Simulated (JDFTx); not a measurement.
# RbCl under changes of volume

One of the cells (30.488 Å³/atom); the others are scaled copies at fixed shape and fractional positions:

```
Rb Cl
1.0
     3.93597    0.00000    0.00000
     0.00000    3.93597    0.00000
     0.00000    0.00000    3.93597
Rb Cl
1 1
Direct
  0.00000 0.00000 0.00000
  0.50000 0.50000 0.50000
```

Measurements of this composition are mostly on another form, of space group No. 225.

- Program: JDFTx 1.7.0 (patched build)
- Functional: PBE
- Potentials or basis: PseudoDojo-SR-PBE-0.5-standard
- Cutoff: 789 eV
- Density cutoff: 3157 eV
- k mesh: 7 × 7 × 7
- Occupations: fermi-dirac, width 0.05 eV
- Spin: no spin polarisation

```tsv
volume (Å³/atom)	energy over the lowest point (meV/atom)	pressure (GPa)	gap on the mesh (eV)
28.658	?	?	?
29.268	14.41	1.8	5.18
29.878	8.33	1.3	5.08
30.488	4.01	0.9	4.99
31.098	1.30	0.5	4.90
31.707	0.02	0.1	4.82
32.317	0.00	-0.2	4.74
```

Task: What does the run at 28.658 Å³/atom give?

Result: Energy over the lowest point 22.49 meV/atom; pressure 2.4 GPa; gap on the mesh 5.29 eV.

Worked out: A Birch-Murnaghan fit of order 3 (a polynomial in V^(-2/3)) to the other rows has its minimum at 32.02 Å³/atom with B0 = V·E''(V) = 16.6 GPa and B' = 4.8. It gives 22.49 meV/atom at 28.658 Å³/atom, against the run's 22.49, and -dE/dV = 2.4 GPa, against 2.4. A straight line through the other rows of the gap, of slope -4.43 eV per unit of ln V, extrapolates to 5.27 eV, against the run's 5.29.

Energies are extrapolated to zero smearing.

Caveats: the empty levels aren't tightly converged; an odd mesh through Γ misses points on the zone boundary, where band edges often lie. Spin-orbit coupling on Rb is left out.

Run times: 7 timed runs behind this (PBE equation of state; inputs of 2 atoms) needed 26 to 35 s of wall time each (median 33 s), on one thread of Arm Neoverse V1. Launch command: `jdftx -c 1 -i RbCl.in -o RbCl.out`. The hosts were shared with other jobs.
